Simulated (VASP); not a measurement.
LiHF₂ in VASP 6.6.1, single-point calculation

INCAR

```
ISMEAR = -1
GGA = PE
AMIX = 0.6
LCHARG = .FALSE.
ISIF = 2
NELM = 96
EDIFF = 1E-7
NBANDS = 17
LASPH = .TRUE.
IBRION = -1
LREAL = .FALSE.
ENCUT = 520
SIGMA = 0.02
PREC = Accurate
NSW = 0
LWAVE = .FALSE.
```

KPOINTS

```
KPOINTS created by Atomic Simulation Environment
0
Gamma
10 10 6
0 0 0
```

POSCAR

```
Li H  F
 1.0000000000000000
     2.5291183804282547   -1.4676188750720993   -0.2569579512847762
     2.5291183804282547    1.4676188750720993   -0.2569579512847762
    -2.9271925867969331    0.0000000000000000    4.6845733072632036
 Li  H   F
   1   1   2
Cartesian
  0.0000000000000000 -0.0000000000000000 -0.0000000000000000
 -1.4635962933984665  0.0000000000000000  2.3422866536316023
 -1.3469619340350569 -0.0000000000000000  3.4701990257033737
  3.4780061080946338 -0.0000000000000000  0.7004583789902795
```

The recommended PBE PAW datasets give the neutral cell 18 valence electrons.

Command

```
mpirun -np 1 vasp_std
```

OSZICAR

```
N       E                     dE             d eps       ncg     rms          rms(c)
DAV:   1     0.800071124838E+02    0.80007E+02   -0.96257E+03  5880   0.106E+03
DAV:   2    -0.156475495433E+02   -0.95655E+02   -0.92778E+02  7531   0.249E+02
DAV:   3    -0.192641695901E+02   -0.36166E+01   -0.35991E+01  7210   0.439E+01
DAV:   4    -0.193440381656E+02   -0.79869E-01   -0.79831E-01  6828   0.706E+00
DAV:   5    -0.193462386997E+02   -0.22005E-02   -0.22004E-02  6923   0.938E-01    0.653E+00
DAV:   6    -0.183275514542E+02    0.10187E+01   -0.50433E+00  5959   0.200E+01    0.387E+00
DAV:   7    -0.181800162860E+02    0.14754E+00   -0.48107E-01  6127   0.613E+00    0.991E-01
DAV:   8    -0.181863378288E+02   -0.63215E-02   -0.30982E-02  7059   0.169E+00    0.178E-01
DAV:   9    -0.181866668683E+02   -0.32904E-03   -0.19461E-03  6651   0.372E-01    0.451E-02
DAV:  10    -0.181868506856E+02   -0.18382E-03   -0.15636E-04  6058   0.104E-01    0.714E-03
DAV:  11    -0.181868585303E+02   -0.78447E-05   -0.10083E-05  7446   0.272E-02    0.542E-03
DAV:  12    -0.181868594688E+02   -0.93852E-06   -0.16300E-06  6184   0.108E-02    0.913E-04
DAV:  13    -0.181868595009E+02   -0.32012E-07   -0.40206E-08  6191   0.194E-03
   1 F= -.18186860E+02 E0= -.18186860E+02  d E =-.227739E-13
```

Standard output (part)

```
POSCAR found type information on POSCAR LiH F
 POSCAR found :  3 types and       4 ions
 LDA part: xc-table for (Slater+PW92), standard interpolation
 POSCAR, INCAR and KPOINTS ok, starting setup
 WAVECAR not read
 entering main loop
```

From OUTCAR

```
k-points           NKPTS =    172   k-points in BZ     NKDIM =    172   number of bands    NBANDS=     17

   NELECT =      18.0000    total number of electrons

   dimension x,y,z NGX =    24 NGY =   24 NGZ =   42
   dimension x,y,z NGXF=    48 NGYF=   48 NGZF=   84

  energy-cutoff  :      520.00
  volume of cell :       32.57
      direct lattice vectors                 reciprocal lattice vectors
     2.529118380 -1.467618875 -0.256957951     0.211099067 -0.340687905  0.131906918
     2.529118380  1.467618875 -0.256957951     0.211099067  0.340687905  0.131906918
    -2.927192587  0.000000000  4.684573307     0.023158388  0.000000000  0.227937315

 k-points in reciprocal lattice and weights: KPOINTS created by Atomic Simulation Env
   0.00000000  0.00000000  0.00000000       0.002
   0.10000000  0.00000000 -0.00000000       0.007
   0.20000000  0.00000000 -0.00000000       0.007
   0.30000000 -0.00000000 -0.00000000       0.007
   0.40000000 -0.00000000  0.00000000       0.007
   0.50000000 -0.00000000 -0.00000000       0.003
   0.10000000  0.10000000 -0.00000000       0.003
   0.20000000  0.10000000  0.00000000       0.007
   ...

 E-fermi :  -2.0647

 k-point     1 :       0.0000    0.0000    0.0000
  band No.  band energies     occupation
      1     -43.1257      2.00000
      2     -23.7649      2.00000
      3     -22.2762      2.00000
      4      -8.4028      2.00000
      5      -3.0245      2.00000
      6      -3.0245      2.00000
      7      -2.8935      2.00000
      8      -2.8180      2.00000
      9      -2.8178      2.00000
     10       5.8238      0.00000
     11      10.5876      0.00000
     12      14.6463      0.00000
     13      15.9803      0.00000
     14      17.7715      0.00000
     15      17.7726      0.00000
     16      21.5515      0.00000
     17      21.5539      0.00000

 k-point     2 :       0.1000    0.0000   -0.0000
  band No.  band energies     occupation
      1     -43.1228      2.00000
      2     -23.7290      2.00000
      3     -22.2717      2.00000
      4      -8.3267      2.00000
      5      -3.2228      2.00000
      6      -3.1390      2.00000
      7      -3.0999      2.00000
      8      -2.8653      2.00000
      9      -2.7751      2.00000
     10       6.1731      0.00000
     11      10.8543      0.00000
     12      14.5752      0.00000
     13      15.8596      0.00000
     14      17.6337      0.00000
     15      17.7013      0.00000
     16      19.3498      0.00000
     17      21.8227      0.00000

 k-point     3 :       0.2000    0.0000   -0.0000
  band No.  band energies     occupation
      1     -43.1152      2.00000
      2     -23.6271      2.00000
      3     -22.2651      2.00000
      4      -8.1100      2.00000
      5      -3.7720      2.00000
      6      -3.5156      2.00000
      7      -3.3555      2.00000
      8      -3.0316      2.00000
      9      -2.7429      2.00000
     10       7.1296      0.00000
     11      11.4107      0.00000
     12      14.4269      0.00000
     13      15.6948      0.00000
     14      16.8040      0.00000
     15      17.3272      0.00000
     16      17.5608      0.00000
     17      21.9329      0.00000

 ...

  Total        0.7518079      0.7474027      1.2737610      0.0000000      0.0000000      0.0542024
  in kB       36.9845606     36.7678484     62.6616044      0.0000000      0.0000000      2.6664431
  external PRESSURE =      45.4713378 kB  Pullay stress =       0.0000000 kB

 POSITION                                       TOTAL-FORCE (eV/Angst)
 -----------------------------------------------------------------------------------
      0.00000      0.00000      0.00000        -0.000000      0.000000      0.000000
     -1.46360      0.00000      2.34229        -0.000000      0.000000      0.000000
     -1.34696      0.00000      3.47020         0.017809      0.000000      0.176080
      3.47801      0.00000      0.70046        -0.017809      0.000000     -0.176080
 -----------------------------------------------------------------------------------
    total drift:                                0.000000      0.000000     -0.000000

  FREE ENERGIE OF THE ION-ELECTRON SYSTEM (eV)
  ---------------------------------------------------
  free  energy   TOTEN  =       -18.1868595009 eV

  energy  without entropy=      -18.1868595009  energy(sigma->0) =      -18.18685950
```

It converged. Results: gap between bands v and c on the k mesh 8.44 eV; least direct gap on the k mesh 8.64 eV; pressure 4.5 GPa; largest force 0.18 eV/Å. Band v is the last that the valence electrons fill when counted band by band, and c is the next.

On sound settings PBE gives a gap of 8.44 eV on its mesh and a pressure of 4.5 GPa for the intended cell.

The run took about 55 s on one core of a shared host (Intel Xeon Platinum 8488C) and held 0.22 GiB at most.
